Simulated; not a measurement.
**MnPt (P4/mmm): electronic heat capacity from the density of states**

The calculation used DFT PBE, scalar-relativistic, plane waves, PAW.

Plane waves to 420 eV, a k mesh through Γ of 14×14×12 on the computed 2-atom cell and Gaussian smearing (0.10 eV); collinear spin from starting moments 4.26 0.47 μB.

Relaxed cell: P4/mmm, a = 2.936 Å, b = 2.936 Å, c = 3.509 Å, α = 90.00°, β = 90.00°, γ = 90.00°, 2 atoms in the primitive cell. Whether it is the stable form of this composition wasn't checked.

The density of states at the Fermi level is 0.696 states/eV in the cell of 2 atoms (1 formula unit; both spins, tetrahedra on a 21×21×18 mesh). The run ends with a moment of 4.41 μB a cell (largest on a site 3.88 μB), and the figure is for this state; a paramagnetic sample can have a quite different one. Another magnetic order, if the compound takes it, can change N(E_F) and the shape of the cell a good deal.

**Question.** What Sommerfeld coefficient does this give?

**Answer.** Per formula unit N(E_F) = 0.696 states/eV. γ = (π²/3) k_B² N(E_F) N_A = 2.357 mJ/(mol K²) per state/eV, so γ = 1.6 mJ/(mol K²), a mole of formula units. This is the bare band result: a measured γ of the same phase and magnetic order is as a rule larger by a factor 1 + λ from phonons and spin fluctuations. N(E_F) at one energy is sensitive to the mesh where the density of states has sharp peaks.

Spin-orbit coupling is left out, which matters for the bands of heavy elements. Only parallel moments were tried here.

Only this magnetic start was tried.

A run of the calculation behind this (2 atoms in its input, 2 SCF iterations) took 99 s of wall time on one thread of AMD EPYC 7R43 (Zen 3), with a peak memory of 0.68 GiB. The command was `dft run input.yaml --threads 1 --pin off --max-ram 2560MiB --backend cpu --events-out ev --progress --plain --runs-dir out`. The host was shared, and the program was a development build.
